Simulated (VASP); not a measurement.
A run of VASP 6.6.1 is set up as follows.

The input INCAR:

```
SYSTEM = Au
PREC = Accurate
ENCUT = 520
EDIFF = 1E-6
ISMEAR = 0
SIGMA = 0.15
LREAL = .False.
LASPH = .True.
NELM = 100
ALGO = Fast
ISIF = 2
LWAVE = .False.
LCHARG = .False.
GGA = PE
NBANDS = 12
```

KPOINTS

```
regular mesh
0
Gamma
  22 22 22
  0 0 0
```

POSCAR

```
Au
1.0
    1.0823429506      2.7058573765      2.7058573765
    2.7058573765      1.0823429506      2.7058573765
    2.7058573765      2.7058573765      1.0823429506
Au
1
Direct
    0.0000000000      0.0000000000      0.0000000000
```

Potentials or basis: VASP PAW PBE potentials, release 64 (Au).

Command:

```sh
$ cat potpaw_PBE.64/Au/POTCAR > POTCAR
$ mpirun -np 1 vasp_std > vasp.out
```

Question: Predict the band gap on the k mesh.

Answer: None (metal or under the smearing width).

Question: Estimate the pressure.

Answer: 152.8 GPa.

Stress tensor (GPa, compression positive):
```
152.79 -75.56 -75.56
-75.56 152.79 -75.56
-75.56 -75.56 152.79
```

Caveat: the pressure on the cell as given is tens of GPa. The run has no spin-orbit coupling, so splittings on Au are missing.

Run time: the PBE single point behind this took 3.7 min on one MPI rank of Intel Xeon 6975P-C (Granite Rapids). The host was shared, so the time is rough.
